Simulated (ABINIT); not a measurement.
## Cu3Sn: single point with LDA

The system is Cu3Sn.

```
Sn Cu
1.0
     0.00000    3.16314    3.16314
     3.16314    0.00000    3.16314
     3.16314    3.16314    0.00000
Sn Cu
1 3
Direct
  0.00000 0.00000 0.00000
  0.25000 0.25000 0.25000
  0.75000 0.75000 0.75000
  0.50000 0.50000 0.50000
```

The cell comes from a database or a generator and needn't be the stable form of this composition.

The cell isn't the ideal one: cell stretched.

- Program: ABINIT 10.8.3 (patched build)
- Task: single point
- Functional: LDA
- Potentials or basis: HGH LDA
- Cutoff: 381 eV
- k mesh: 6 × 6 × 6
- Occupations: fermi-dirac, width 0.05 eV
- Spin: no spin polarisation

```json
{"Pressure": "-63.4 GPa", "Band gap on the k mesh": "none (metal or under the smearing width)", "Valence electrons inside the program's atomic spheres": "Sn 0.92; Cu 0.33, 0.29"}
```

Levels at points of the mesh, in eV from the Fermi level:
```
           k point  band 2  band 3  band 4  band 5  band 6  band 7
(0.00, 0.00, 0.00)    2.01    2.01    2.01    3.61    4.22    4.22
(0.50, 0.00, 0.00)   -5.00    0.97    0.97    2.86    3.26    3.26
(0.50, 0.50, 0.00)   -4.33   -1.32   -1.32   -0.29    1.17   10.37
```

Wall time 3.5 s on 1 thread of AMD EPYC 7R32 (Zen 2), on a shared host, peak memory 0.06 GiB.

Caveat: HGH potentials are hard and often keep d shells in the core, so these values are rough.
